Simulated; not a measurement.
SnPt₃ (Pm-3m): electronic heat capacity and spin susceptibility from the density of states

Theory: DFT PBEsol, scalar-relativistic, plane waves, PAW.

Settings: cutoff 420 eV, Γ-centred mesh 10×10×10 on the computed 4-atom cell, Gaussian smearing of 0.10 eV; no spin polarisation.

Relaxed cell: Pm-3m, a = 4.006 Å, b = 4.006 Å, c = 4.006 Å, α = 90.00°, β = 90.00°, γ = 90.00°, 4 atoms in the primitive cell. Whether it is the stable form of this composition wasn't checked.

The density of states at the Fermi level is 1.494 states/eV in the cell of 4 atoms (1 formula unit; both spins, tetrahedra on a 15×15×15 mesh). Averaged over bins of 0.1 eV the density runs from 0.5 to 1.8 states/eV within 0.2 eV of the Fermi level, so the figure hangs on the exact place of that level.

What Sommerfeld coefficient and Pauli susceptibility does this give?

Per formula unit N(E_F) = 1.494 states/eV. γ = (π²/3) k_B² N(E_F) N_A = 2.357 mJ/(mol K²) per state/eV, so γ = 3.5 mJ/(mol K²), a mole of formula units. χ_P = μ_B² N(E_F) N_A = 3.23×10⁻⁵ emu/mol per state/eV gives 4.8×10⁻⁵ emu/mol. This is the bare band result: a measured γ of the same phase is as a rule larger by a factor 1 + λ from phonons and spin fluctuations, the spin part of χ is larger by the Stoner factor, and a measured χ also holds orbital and core terms. N(E_F) at one energy is sensitive to the mesh where the density of states has sharp peaks.

Spin-orbit coupling is left out, which matters for the bands of heavy elements.

A run of the PBEsol single point behind this (4 atoms in its input) took 99 s of wall time on one thread of Intel Xeon at 2.5 GHz (Skylake/Cascade Lake), with a peak memory of 0.49 GiB. Command: `dft run input.yaml --threads 1 --pin off --max-ram 2560MiB --backend cpu --events-out ev --progress --plain --runs-dir out`. The host was shared, and the program was a development build.
